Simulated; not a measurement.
# Cd2TeSe (P-4m2): a series of runs

Aim: see how the results for Cd2TeSe move with the level of theory and the settings. Levels: LDA, PBEsol, r2SCAN. Tasks: band structure, single point, equation of state.

Everything below comes from runs of the program. Logs are shortened: lines on timing, memory, paths and dates and some standing lists are left out, and cuts for length are marked.

## Step 1: The crystal as given

The structure is tetragonal, space group P-4m2 (No. 115). The conventional cell has a = 4.500 Å, b = 4.500 Å, c = 6.326 Å, α = 90.00°, β = 90.00°, γ = 90.00°. Te (site symmetry -4m2) has 4 Cd at 2.82 Å as nearest neighbours. Around Cd (site symmetry 2mm) lie 2 Se at 2.69 Å and 2 Te at 2.82 Å. Around Se (site symmetry -4m2) lie 4 Cd at 2.69 Å.

The cell comes from a database or a generator and needn't be the stable form of this composition.

## Step 2: Band structure, LDA

The input, input.yaml:

```yaml
crystal:
  lattice:
    - [4.49985249, 0.0, 0.0]
    - [0.0, 4.49985249, 0.0]
    - [0.0, 0.0, 6.32643334]
  atoms:
    - { symbol: Te, position: [0.0, 0.0, 0.5] }
    - { symbol: Cd, position: [0.0, 0.5, 0.2323151] }
    - { symbol: Cd, position: [0.5, 0.0, 0.7676849] }
    - { symbol: Se, position: [0.5, 0.5, 0.0] }
hamiltonian:
  xc: lda
  pseudopotentials: { kind: paw }
kpoints:
  mp_grid: { grid: [6, 6, 4] }
  band_path:
    path:
      - [[0.0, 0.0, 0.0], [0.0, 0.5, 0.0], [0.5, 0.5, 0.0], [0.0, 0.0, 0.0], [0.0, 0.0, 0.5], [0.0, 0.5, 0.5], [0.5, 0.5, 0.5], [0.0, 0.0, 0.5]]
      - [[0.0, 0.5, 0.0], [0.0, 0.5, 0.5]]
      - [[0.5, 0.5, 0.0], [0.5, 0.5, 0.5]]
    npoints: 14
scf:
  occupations: { method: fermi_dirac, width: 0.05 }
  n_extra_bands: 10
output:
  forces: true
  stress: true
  eigenvalues: true
  fatbands: true
  write_density: true
  write_potential: true
  elf: true
  volumetric_format: npy
```

Potentials or basis: built-in PAW.

Started as:

```sh
dft run input.yaml --threads 2 --pin off --max-ram 5632MiB --backend cpu --events-out ev --progress --plain --runs-dir out
```

The log of the run:

```text
Warning: RAYON_NUM_THREADS=2 ignored (pool sized by the plan → 2); use --threads N
scf.n_extra_bands = 10 over 36 filled bands (N_el = 72.0): the run solves 46 bands
Engine: dft, x86_64-unknown-linux-gnu
Pseudopotentials: kind: paw
Pseudopotential: Te, paw, valence charge 16, recommended cutoff 420 eV (normal), Te.paw
Pseudopotential: Cd, paw, valence charge 20, recommended cutoff 420 eV (normal), Cd.paw
Pseudopotential: Se, paw, valence charge 16, recommended cutoff 420 eV (normal), Se.paw
Functional definition: SPW92
  exchange = slater_x
  correlation = pw_c
Crystal: 4 atoms, lattice volume = 128.102 Å³
Basis set: ecut = 420 eV, 2477 PW (Γ)
Bands: 46, of which v1, the nominal top of the filled ones, is band 36 counted from 1 (35 counted from 0)
Symmetry: 8 space group operations
Space group: P-4m2 (ITA 115), of the structure as read, at distance tolerance 5.0e-5 Å
k-points: 30 of 144 (time reversal used)
Non-local potential: Te, projectors of the file, l = 0: 2, l = 1: 2, l = 2: 2, l = 3: 2
Non-local potential: Cd, projectors of the file, l = 0: 3, l = 1: 2, l = 2: 2, l = 3: 1
Non-local potential: Se, projectors of the file, l = 0: 2, l = 1: 2, l = 2: 3, l = 3: 1
PAW form: soft (Blöchl's): semilocal exchange-correlation on the pseudo side does not see the compensation charge
PAW frozen core: Te, regenerated for the run's functional, and the local potential with it (the file was generated under x = pbe(κ = 0.804, μ = 0.2195149727645171), c = pbe(β = 0.06672455060314922))
PAW frozen core: Cd, regenerated for the run's functional, and the local potential with it (the file was generated under x = pbe(κ = 0.804, μ = 0.2195149727645171), c = pbe(β = 0.06672455060314922))
PAW frozen core: Se, regenerated for the run's functional, and the local potential with it (the file was generated under x = pbe(κ = 0.804, μ = 0.2195149727645171), c = pbe(β = 0.06672455060314922))
PAW one-centre angular grid: Te, 590 points (default); XC on 64 Gauss nodes
PAW one-centre angular grid: Cd, 590 points (default); XC on 64 Gauss nodes
PAW one-centre angular grid: Se, 590 points (default); XC on 64 Gauss nodes
Initial density: superposition of atomic densities (neutral atoms: chi_scale 0, normalization atom), corrected by the library's trained network
Initial wavefunctions: pseudopotential atomic-orbital guess
Functional: x = slater, c = lda
SCF iter   1: F=—  HF=-28447.917877 eV  |F-HF|=—  |Δ(HF+E_count)|=         —  Δρ=6.74e-3  dr2=4.63e-2  ethr=1.77e-3  ⟨swp⟩=7.4  Hψ=5642  notcnv=0  defer=21
preconditioner: auto → Resta (q_TF=auto, 2.478 Å⁻¹)  ε∞=3.6  [insulator: Δε(μ)=0.152 eV  Ē_g=12.128 eV  σ=0.050 eV  W_gap=0.59  n_scr=36 (ndim 8)  ℏωp=19.7 eV  f_vac=0.204  D(μ)=0.14/eV (n_scr^D=0)  ε∞_Penn≈3.6]
SCF iter   2: F=—  HF=-28447.904292 eV  |F-HF|=—  |Δ(HF+E_count)|=   1.36e-2  Δρ=2.70e-3  dr2=8.17e-3  ethr=6.43e-5  ⟨swp⟩=2.0  Hψ=2299  notcnv=0  defer=98
SCF iter   3: F=—  HF=-28447.902644 eV  |F-HF|=—  |Δ(HF+E_count)|=   1.65e-3  Δρ=9.06e-4  dr2=9.22e-4  ethr=1.14e-5  ⟨swp⟩=2.0  Hψ=1477  notcnv=0  defer=98
SCF iter   4: F=—  HF=-28447.902621 eV  |F-HF|=—  |Δ(HF+E_count)|=   2.31e-5  Δρ=2.00e-4  dr2=6.66e-5  ethr=1.28e-6  ⟨swp⟩=2.4  Hψ=1724  notcnv=0  defer=98
SCF iter   5: F=—  HF=-28447.902623 eV  |F-HF|=—  |Δ(HF+E_count)|=   1.60e-6  Δρ=5.87e-5  dr2=7.04e-6  ethr=9.25e-8  ⟨swp⟩=2.4  Hψ=1609  notcnv=0  defer=98
SCF iter   6: F=—  HF=-28447.902626 eV  |F-HF|=—  |Δ(HF+E_count)|=   3.56e-6  Δρ=1.51e-5  dr2=4.98e-7  ethr=9.78e-9  ⟨swp⟩=2.5  Hψ=1869  notcnv=0  defer=98
SCF iter   7: F=-28447.902626 eV  HF=-28447.902626 eV  |F-HF|=2.99e-9  |Δ(HF+E_count)|=   2.43e-7  Δρ=3.97e-6  dr2=3.05e-8  ethr=1.39e-10  ⟨swp⟩=14.8  Hψ=10208  notcnv=0
SCF 1 converged in 7 iterations: F = -28447.902626 eV  dr2 = 3.05e-8
NSCF: frozen V_eff on 129 k-points
SCF converged after 7 iterations
Free energy (F): -28447.902626 eV
Harris-Foulkes:  -28447.902626 eV  (|F-HF|=2.99e-9)
Internal energy: -28447.901574 eV  (E = F + TS)
E sigma→0 (E₀):  -28447.902100 eV
Entropy (-TS):   -0.001052 eV (-0.263 meV/atom)
Fermi energy:    6.904946 eV
--- Per-component energies (eV) ---
  E_band       = -1729.443255
  E_kinetic    = 1309.571840
  E_local      = -12012.323862  (includes V_loc(G=0)·N_el)
  E_nonlocal   = -811.926475
  E_hartree    = 5841.412995
  E_xc         = -576.985065
  E_vxc        = -644.241758  (∫ρ·V_xc dr)
  E_paw        = -14232.617505  (= ΣΔE_a)
  E_vpaw       = -1253.353716  (= ΣTr[D̂ρ^β])
  E_aug_tail   = -0.000834  (compensation charges beyond the density's cutoff)
  E_ewald      = -7969.461830
  E_core_change = 4.429161  (= ΣΔE_core)
  E_smearing   = -0.001052  (= −TS)
  E_closure    = -0.000000  (closes the sum)
  Σ components = -28447.902626   (vs F -28447.902626, Δ=0.00e0)
--- Forces (eV/Å), atoms counted from 1 ---
  atom   1  Te     0.00000000     0.00000000     0.00000000
  atom   2  Cd    -0.00000000     0.00000000     0.03200914
  atom   3  Cd     0.00000000     0.00000000    -0.03200914
  atom   4  Se     0.00000000     0.00000000     0.00000000
  max |Σ_I F_I| component: 6.94e-18 eV/Å
--- Stress (GPa, compression-positive) ---
       -2.990023       0.000000      -0.000000
        0.000000      -2.990023       0.000000
       -0.000000       0.000000      -2.945916
  P = ⅓ Tr σ = -2.9753 GPa (-29.753 kbar)
--- Band table (eV; the first three rows and the last of 30) ---
  k-point 0: bands = ["-94.8933", "-94.8933", "-56.0483", "-56.0483", "-56.0384", "-56.0383", "-56.0219", "-56.0219", "-40.3362", "-40.3330", "-40.3194", "-40.3194", "-40.3115", "-28.9977", "-28.9977", "-28.9950", "-28.9809", "-28.9725", "-5.7096", "-3.9852", "-1.2915", "-1.2915", "-1.2849", "-1.1324", "-1.0987", "-1.0987", "-1.0066", "-1.0049", "-0.9605", "-0.6167", "2.6152", "4.8622", "4.8622", "6.7029", "6.7705", "6.7705", "6.9670", "9.5477", "9.7060", "11.8603", "11.8759", "11.8759", "14.7783", "15.2948", "15.9224", "15.9224"]
  k-point 1: bands = ["-94.8933", "-94.8933", "-56.0483", "-56.0483", "-56.0384", "-56.0383", "-56.0219", "-56.0219", "-40.3362", "-40.3330", "-40.3194", "-40.3194", "-40.3115", "-28.9977", "-28.9977", "-28.9950", "-28.9809", "-28.9725", "-5.6945", "-3.9964", "-1.2675", "-1.2675", "-1.2444", "-1.1285", "-1.1285", "-1.1230", "-1.0146", "-1.0003", "-0.9652", "-0.7767", "3.0408", "5.0442", "5.0442", "5.3750", "6.4617", "6.4617", "8.3759", "9.7240", "9.8587", "11.1767", "12.3611", "12.3611", "14.4600", "15.0176", "15.0268", "15.0268"]
  k-point 2: bands = ["-94.8933", "-94.8933", "-56.0483", "-56.0483", "-56.0384", "-56.0383", "-56.0219", "-56.0219", "-40.3362", "-40.3331", "-40.3194", "-40.3194", "-40.3115", "-28.9977", "-28.9977", "-28.9950", "-28.9809", "-28.9725", "-5.6791", "-4.0081", "-1.2213", "-1.2213", "-1.1806", "-1.1806", "-1.1415", "-1.1365", "-1.0173", "-0.9939", "-0.9716", "-0.9685", "3.8715", "4.2733", "5.3390", "5.3390", "6.0528", "6.0528", "9.5518", "9.6388", "10.2158", "10.4192", "13.2785", "13.2785", "13.7907", "13.8556", "13.8556", "13.9229"]
  k-point 29: bands = ["-94.8933", "-94.8933", "-56.0483", "-56.0483", "-56.0384", "-56.0384", "-56.0220", "-56.0219", "-40.3361", "-40.3331", "-40.3194", "-40.3194", "-40.3114", "-28.9979", "-28.9979", "-28.9945", "-28.9797", "-28.9728", "-5.4783", "-3.7334", "-1.1862", "-1.1513", "-1.1513", "-1.1061", "-1.0321", "-1.0321", "-1.0014", "-1.0014", "-0.6321", "-0.4322", "2.6774", "2.6774", "4.5145", "4.5349", "4.5349", "4.6886", "11.0098", "11.0098", "11.3218", "11.7351", "12.4057", "12.6116", "13.6406", "13.6406", "16.1639", "16.1639"]
```

Run time: 63 s. Hardware: 2 threads of Intel Xeon at 2.50GHz (Skylake/Cascade Lake), shared host; peak memory 0.71 GiB.

Results:

```
Free energy             : -28447.9026 eV
Pressure                : -3.0 GPa
Largest force           : 0.032 eV/Å
Band gap on the k mesh  : 0.20 eV, direct
Band gap along the path : 0.20 eV, direct
```

Forces on the atoms (eV/Å):
```
Te   0.000  0.000  0.000
Cd   0.000  0.000  0.032
Cd   0.000  0.000 -0.032
Se   0.000  0.000  0.000
```

Levels at the corners of the path, in eV from the valence-band top:
```csv
point,band 33,band 34,band 35,band 36,band 37,band 38,band 39,band 40
Γ,-1.91,-0.07,0.00,0.00,0.20,2.78,2.94,5.09
X,-2.07,-2.05,-1.19,-0.45,2.84,3.41,4.87,5.13
M,-2.01,-1.81,-1.81,-1.63,2.59,2.76,2.98,2.98
Γ,-1.91,-0.07,0.00,0.00,0.20,2.78,2.94,5.09
Z,-1.43,-1.43,-0.72,-0.72,2.78,2.87,3.45,3.65
R,-1.17,-0.82,-0.74,-0.41,1.43,2.18,5.49,5.62
A,-2.26,-2.24,-2.24,-2.08,4.24,4.24,4.55,4.96
Z,-1.43,-1.43,-0.72,-0.72,2.78,2.87,3.45,3.65
X,-2.07,-2.05,-1.19,-0.45,2.84,3.41,4.87,5.13
R,-1.17,-0.82,-0.74,-0.41,1.43,2.18,5.49,5.62
M,-2.01,-1.81,-1.81,-1.63,2.59,2.76,2.98,2.98
A,-2.26,-2.24,-2.24,-2.08,4.24,4.24,4.55,4.96
```

Caveat: spin-orbit coupling is left out, which moves the levels of the heavy elements; the PAW data sets come from PBE, with cores solved anew for the run's functional, which leaves a small shift of forces and pressure.

## Step 3: Band structure, PBEsol

Edit input.yaml of step 2 so:

```diff
@@ -11,3 +11,3 @@
 hamiltonian:
-  xc: lda
+  xc: pbesol
   pseudopotentials: { kind: paw }
@@ -28,6 +28,2 @@
   eigenvalues: true
-  fatbands: true
-  write_density: true
-  write_potential: true
-  elf: true
-  volumetric_format: npy
+  fatbands: false
```

Potentials or basis: built-in PAW.

Started as:

```sh
dft run input.yaml --threads 2 --pin off --max-ram 5632MiB --backend cpu --events-out ev --progress --plain --runs-dir out
```

It took 43 s on 2 threads of Intel Xeon at 2.50GHz (Skylake/Cascade Lake), shared host; peak memory 0.67 GiB.

It converged, with:

* Free energy: -28695.6765 eV
* Pressure: -1.3 GPa
* Largest force: 0.019 eV/Å
* Band gap on the k mesh: 0.34 eV, direct
* Band gap along the path: 0.34 eV, direct

Forces in eV/Å, atoms in the order of the input:
```
Te   0.000  0.000  0.000
Cd   0.000  0.000  0.019
Cd   0.000  0.000 -0.019
Se   0.000  0.000  0.000
```

Levels at the corners of the path, in eV from the valence-band top:
```csv
point,band 34,band 35,band 36,band 37,band 38,band 39
Γ,-0.07,0.00,0.00,0.34,2.84,3.00
X,-2.04,-1.19,-0.44,2.94,3.50,4.91
M,-1.80,-1.80,-1.62,2.64,2.82,3.04
Γ,-0.07,0.00,0.00,0.34,2.84,3.00
Z,-1.43,-0.71,-0.71,2.87,2.96,3.49
R,-0.82,-0.74,-0.40,1.53,2.28,5.52
A,-2.23,-2.23,-2.07,4.32,4.32,4.58
Z,-1.43,-0.71,-0.71,2.87,2.96,3.49
X,-2.04,-1.19,-0.44,2.94,3.50,4.91
R,-0.82,-0.74,-0.40,1.53,2.28,5.52
M,-1.80,-1.80,-1.62,2.64,2.82,3.04
A,-2.23,-2.23,-2.07,4.32,4.32,4.58
```

Caveat: spin-orbit coupling is left out, which moves the levels of the heavy elements; the PAW data sets come from PBE, with cores solved anew for the run's functional, which leaves a small shift of forces and pressure.

## Step 4: Band structure, r2SCAN

Edit input.yaml of step 3 so:

```diff
@@ -11,3 +11,3 @@
 hamiltonian:
-  xc: pbesol
+  xc: r2scan
   pseudopotentials: { kind: paw }
```

Started as:

```sh
dft run input.yaml --threads 2 --pin off --max-ram 5632MiB --backend cpu --events-out ev --progress --plain --runs-dir out
```

Run time: 81 s. Hardware: 2 threads of Intel Xeon at 2.50GHz (Skylake/Cascade Lake), shared host; peak memory 0.92 GiB.

It converged, with:

```
Free energy             : -29011.9139 eV
Pressure                : -0.1 GPa
Largest force           : 0.006 eV/Å
Band gap on the k mesh  : 0.92 eV, direct
Band gap along the path : 0.92 eV, direct
```

Forces on the atoms (eV/Å):
```
Te   0.000  0.000  0.000
Cd   0.000  0.000 -0.006
Cd   0.000  0.000  0.006
Se   0.000  0.000  0.000
```

Levels at the corners of the path, in eV from the valence-band top:
```tsv
point	band 32	band 33	band 34	band 35	band 36	band 37	band 38	band 39	band 40	band 41
Γ	-1.93	-1.93	-0.08	0.00	0.00	0.92	3.27	3.43	5.68	5.69
X	-3.56	-2.07	-2.04	-1.21	-0.43	3.44	4.04	5.30	5.68	6.40
M	-4.15	-2.02	-1.82	-1.82	-1.64	3.06	3.24	3.46	3.46	8.72
Γ	-1.93	-1.93	-0.08	0.00	0.00	0.92	3.27	3.43	5.68	5.69
Z	-2.37	-1.45	-1.45	-0.70	-0.70	3.33	3.44	3.95	4.23	7.11
R	-4.21	-1.19	-0.83	-0.75	-0.39	2.03	2.84	6.01	6.17	6.19
A	-4.01	-2.26	-2.26	-2.26	-2.07	4.79	4.79	4.95	5.40	6.40
Z	-2.37	-1.45	-1.45	-0.70	-0.70	3.33	3.44	3.95	4.23	7.11
X	-3.56	-2.07	-2.04	-1.21	-0.43	3.44	4.04	5.30	5.68	6.40
R	-4.21	-1.19	-0.83	-0.75	-0.39	2.03	2.84	6.01	6.17	6.19
M	-4.15	-2.02	-1.82	-1.82	-1.64	3.06	3.24	3.46	3.46	8.72
A	-4.01	-2.26	-2.26	-2.26	-2.07	4.79	4.79	4.95	5.40	6.40
```

Caveat: spin-orbit coupling is left out, which moves the levels of the heavy elements; the PAW data sets come from PBE, with cores solved anew for the run's functional, which leaves a small shift of forces and pressure. r2SCAN opens gaps a little over a GGA but as a rule still falls short of measured ones.

[end of part 1 of 2]
